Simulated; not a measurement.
Runs of the program on Bi. It takes space group P2/m (No. 10, monoclinic). The conventional cell has a = 3.238 Å, b = 3.222 Å, c = 6.444 Å, α = 90.00°, β = 90.72°, γ = 90.00°. Bi (site symmetry m) is surrounded by 6 Bi at 3.22 to 3.24 Å. This isn't the form of Bi at room conditions, which is rhombohedral.

```tsv
task	level	potentials or basis	cutoff (eV)	basis error allowed	pressure (GPa)	V0 of scaled cells (Å³/atom)	B0 (GPa)	largest force (eV/Å)
band structure	PBEsol	all-electron LAPW, non-relativistic	188	0.001 eV/atom	(c)	-	-	0.06
band structure	LDA	all-electron LAPW, scalar-relativistic	189	0.001 eV/atom	-1.7	-	-	(b)
band structure	PBEsol	all-electron LAPW, scalar-relativistic	188	0.001 eV/atom	-0.4	-	-	0.01
equation of state	r2SCAN	all-electron LAPW, scalar-relativistic	-	0.001 eV/atom	-	34.33	51	-
equation of state	PBEsol	all-electron LAPW, scalar-relativistic	-	0.001 eV/atom	-	(a)	54	-
band structure	PBEsol	all-electron PAW datasets made for the crystal	260	-	-0.4	-	-	0.01
band structure	PBEsol	all-electron LAPW, inner shells corrected to Dirac's equation	188	0.001 eV/atom	-0.4	-	-	0.01
equation of state	LDA	all-electron LAPW, scalar-relativistic	-	0.001 eV/atom	-	32.55	57	-
```

Alike in all rows: no spin polarisation; cell as given; k mesh 8 × 8 × 4; smearing fermi-dirac 0.05 eV.

Problem. Fill in the values left out.

Solution. (a) 33.34; (b) 0.02; (c) 1.6.

Caveats: the cell was scaled at fixed shape and fractional positions, which overstates the stiffness of a crystal with free parameters, most of all of layers and chains (some runs); relativity is left out, which matters for the heavier elements (some runs).

Not every run made on this cell is shown here.

Wall-clock times with 2 atoms in the input: LDA band structure, 40 s; PBEsol band structure (4 runs), 84 s to 2.9 min each; LDA equation of state, 2.4 min; PBEsol equation of state, 2.5 min; r2SCAN equation of state, 2.9 min. They ran on one thread of various Arm Neoverse and Intel Xeon processors. This isn't a like-for-like benchmark. The hosts were shared, so the times are rough. The program was a development build.
